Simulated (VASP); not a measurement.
AlGaAs$_{2}$ (database structure), PBE single-point calculation: the unnamed code's output and VASP's

```cif
data_structure
_symmetry_space_group_name_H-M 'P 1'
_symmetry_Int_Tables_number 1
_cell_length_a 6.9441
_cell_length_b 6.9441
_cell_length_c 6.9441
_cell_angle_alpha 33.591
_cell_angle_beta 33.591
_cell_angle_gamma 33.591
_cell_volume 91.30
loop_
_atom_site_label
_atom_site_type_symbol
_atom_site_fract_x
_atom_site_fract_y
_atom_site_fract_z
_atom_site_occupancy
Al1 Al 0.99967 0.99967 0.99967 1
Ga1 Ga 0.50019 0.50019 0.50019 1
As1 As 0.12486 0.12486 0.12486 1
As2 As 0.62528 0.62528 0.62528 1
```

The unnamed code printed

```
SCF 1 converged in 7 iterations: F = -14034.440396 eV  dr2 = 4.28e-8
  greatest PAW one-centre occupation: 0.999 electrons in one spin orbital (limit 2), on the As atom at site 2 (counted from 0), in its partial waves of l = 2
NSCF: frozen V_eff on 8 k-points
SCF converged after 7 iterations
Free energy (F): -14034.440396 eV
Harris-Foulkes:  -14034.440396 eV  (|F-HF|=1.10e-7)
Internal energy: -14034.440396 eV  (E = F + TS)
E sigma→0 (E₀):  -14034.440396 eV
Fermi energy:    7.627658 eV
--- Per-component energies (eV) ---
  E_band       = -589.541709
  E_kinetic    = 345.798467
  E_local      = -6397.171361  (includes V_loc(G=0)·N_el)
  E_nonlocal   = -905.579647
  E_hartree    = 3282.669306
  E_xc         = -267.327663
  E_vxc        = -245.614832  (∫ρ·V_xc dr)
  E_paw        = -6127.544529  (= ΣΔE_a)
  E_vpaw       = 47.680672  (= ΣTr[D̂ρ^β])
  E_aug_tail   = -0.000122  (compensation charges beyond the density's cutoff)
  E_ewald      = -3965.284847
  E_smearing   = -0.000000  (= −TS)
  E_closure    = 0.000000  (closes the sum)
  Σ components = -14034.440396   (vs F -14034.440396, Δ=0.00e0)
--- Forces (eV/Å), atoms counted from 1 ---
  atom   1  Al     0.00000000     0.00000000     0.01824073
  atom   2  Ga     0.00000000    -0.00000000    -0.01799576
  atom   3  As     0.00000000    -0.00000000    -0.04605091
  atom   4  As     0.00000000     0.00000000     0.04579465
  max |Σ_I F_I| component: 1.13e-5 eV/Å
--- Stress (GPa, compression-positive) ---
        2.297003       0.000000       0.000000
        0.000000       2.297003       0.000000
       -0.000000       0.000000       2.365548
  P = ⅓ Tr σ = 2.3199 GPa (23.199 kbar)
--- Band table (eV; the first three rows and the last of 65) ---
  k-point 0: bands = ["-27.6571", "-27.6571", "-27.6340", "-27.6328", "-27.6328", "-27.5210", "-27.5086", "-27.5086", "-27.4905", "-27.4905", "-7.4293", "-7.3793", "-7.3793", "-7.3156", "-7.3156", "-5.0841", "-3.4935", "1.1116", "6.1708", "6.1708", "7.1560", "7.1769", "7.1769", "8.0588", "9.0795", "11.1756", "11.1756", "11.1836"]
  k-point 1: bands = ["-27.6571", "-27.6569", "-27.6339", "-27.6328", "-27.6328", "-27.5209", "-27.5087", "-27.5086", "-27.4905", "-27.4903", "-7.4299", "-7.3835", "-7.3754", "-7.3177", "-7.3153", "-4.9306", "-3.3994", "1.2212", "5.1159", "5.7131", "5.9862", "6.8245", "6.9022", "9.2523", "9.9561", "10.9195", "11.5935", "11.6965"]
  k-point 2: bands = ["-27.6572", "-27.6564", "-27.6337", "-27.6330", "-27.6328", "-27.5206", "-27.5088", "-27.5086", "-27.4905", "-27.4899", "-7.4375", "-7.3871", "-7.3666", "-7.3222", "-7.3137", "-4.4946", "-3.1691", "1.4174", "3.7833", "3.9842", "5.6267", "6.1731", "6.1835", "9.7014", "10.1788", "10.9300", "12.6852", "12.7054"]
  k-point 64: bands = ["-27.6571", "-27.6571", "-27.6340", "-27.6328", "-27.6328", "-27.5210", "-27.5086", "-27.5086", "-27.4905", "-27.4905", "-7.4307", "-7.3793", "-7.3793", "-7.3156", "-7.3156", "-4.5952", "-4.2941", "3.1289", "3.7498", "6.4401", "6.4401", "6.7407", "6.7407", "8.8114", "9.5148", "11.8265", "11.8265", "11.9909"]
```

The two codes use different PAW datasets and cutoffs. VASP's cell holds 26 valence electrons and the unnamed code's 46. The unnamed code's stress includes a Pulay correction; VASP's doesn't.

What does VASP give for the same cell and level of theory?

gap between bands v and c 0.88 eV; least direct gap 0.88 eV; pressure 2.5 GPa; largest force 0.05 eV/Å.

From OUTCAR

```
k-points           NKPTS =     65   k-points in BZ     NKDIM =     65   number of bands    NBANDS=     21

   NELECT =      26.0000    total number of electrons

   dimension x,y,z NGX =    54 NGY =   54 NGZ =   54
   dimension x,y,z NGXF=   108 NGYF=  108 NGZF=  108

  energy-cutoff  :      520.00
  volume of cell :       91.30
      direct lattice vectors                 reciprocal lattice vectors
     2.006568041  1.158492599  6.546190358     0.249181682  0.143865111  0.050920202
    -2.006568041  1.158492599  6.546190358    -0.249181682  0.143865111  0.050920202
     0.000000000 -2.316985197  6.546190358     0.000000000 -0.287730223  0.050920202

 k-points in reciprocal lattice and weights: KPOINTS created by Atomic Simulation Env
   0.00000000  0.00000000  0.00000000       0.002
   0.12500000  0.00000000 -0.00000000       0.012
   0.25000000  0.00000000 -0.00000000       0.012
   0.37500000  0.00000000 -0.00000000       0.012
   0.50000000  0.00000000 -0.00000000       0.006
   0.12500000  0.12500000  0.00000000       0.012
   0.25000000  0.12500000 -0.00000000       0.023
   0.37500000  0.12500000  0.00000000       0.023
   ...

 E-fermi :   4.2529

 k-point     1 :       0.0000    0.0000    0.0000
  band No.  band energies     occupation
      1     -10.7892      2.00000
      2     -10.7401      2.00000
      3     -10.7401      2.00000
      4     -10.6759      2.00000
      5     -10.6759      2.00000
      6      -8.4181      2.00000
      7      -6.8242      2.00000
      8      -2.2328      2.00000
      9       2.8336      2.00000
     10       2.8336      2.00000
     11       3.8218      2.00000
     12       3.8423      2.00000
     13       3.8423      2.00000
     14       4.7248      0.00000
     15       5.7454      0.00000
     16       7.8278      0.00000
     17       7.8278      0.00000
     18       7.8359      0.00000
     19       8.4647      0.00000
     20       8.4647      0.00000
     21      11.5677      0.00000

 k-point     2 :       0.1250    0.0000   -0.0000
  band No.  band energies     occupation
      1     -10.7898      2.00000
      2     -10.7443      2.00000
      3     -10.7362      2.00000
      4     -10.6780      2.00000
      5     -10.6756      2.00000
      6      -8.2646      2.00000
      7      -6.7297      2.00000
      8      -2.1232      2.00000
      9       1.7763      2.00000
     10       2.3779      2.00000
     11       2.6484      2.00000
     12       3.4885      2.00000
     13       3.5667      2.00000
     14       5.9166      0.00000
     15       6.6217      0.00000
     16       7.5731      0.00000
     17       8.2498      0.00000
     18       8.3500      0.00000
     19       8.4263      0.00000
     20       8.9908      0.00000
     21      11.9086      0.00000

 k-point     3 :       0.2500    0.0000   -0.0000
  band No.  band energies     occupation
      1     -10.7972      2.00000
      2     -10.7478      2.00000
      3     -10.7276      2.00000
      4     -10.6825      2.00000
      5     -10.6739      2.00000
      6      -7.8281      2.00000
      7      -6.4983      2.00000
      8      -1.9269      2.00000
      9       0.4417      2.00000
     10       0.6456      2.00000
     11       2.2879      2.00000
     12       2.8353      2.00000
     13       2.8457      2.00000
     14       6.3600      0.00000
     15       6.8380      0.00000
     16       7.5896      0.00000
     17       9.3435      0.00000
     18       9.3602      0.00000
     19       9.5787      0.00000
     20      10.2791      0.00000
     21      11.0316      0.00000

 k-point     4 :       0.3750    0.0000   -0.0000
  band No.  band energies     occupation
      1     -10.8103      2.00000
      2     -10.7449      2.00000
      3     -10.7203      2.00000
      4     -10.6865      2.00000
      5     -10.6707      2.00000
      6      -7.1971      2.00000
      7      -6.3343      2.00000
      8      -2.0612      2.00000
      9      -0.7647      2.00000
     10       0.1861      2.00000
     11       1.8770      2.00000
     12       2.0265      2.00000
     13       2.3046      2.00000
     14       6.1479      0.00000
     15       6.5359      0.00000
     16       8.1325      0.00000
     17       9.4230      0.00000
     18       9.7163      0.00000
     19      10.1352      0.00000
     20      11.1043      0.00000
     21      11.1946      0.00000

 ...

  Total        1.4148724      1.4148724      1.4524012      0.0000000     -0.0000000     -0.0000000
  in kB       24.8279470     24.8279470     25.4864971      0.0000000     -0.0000000     -0.0000000
  external PRESSURE =      25.0474637 kB  Pullay stress =       0.0000000 kB

 POSITION                                       TOTAL-FORCE (eV/Angst)
 -----------------------------------------------------------------------------------
      0.00000      0.00000     19.63211         0.000000     -0.000000      0.019978
      0.00000      0.00000      9.82296         0.000000     -0.000000     -0.019446
      0.00000      0.00000      2.45215         0.000000      0.000000     -0.048965
      0.00000      0.00000     12.27959         0.000000     -0.000000      0.048432
 -----------------------------------------------------------------------------------
    total drift:                                0.000000      0.000000      0.000222

  FREE ENERGIE OF THE ION-ELECTRON SYSTEM (eV)
  ---------------------------------------------------
  free  energy   TOTEN  =       -17.6261017691 eV

  energy  without entropy=      -17.6261017691  energy(sigma->0) =      -17.62610177
```

Timing: the PBE single point behind this (4 atoms in its input) took 5.9 min of wall time on one MPI rank of Intel Xeon Platinum 8488C. The command was `mpirun -np 1 vasp_std`. The host was shared with other jobs.
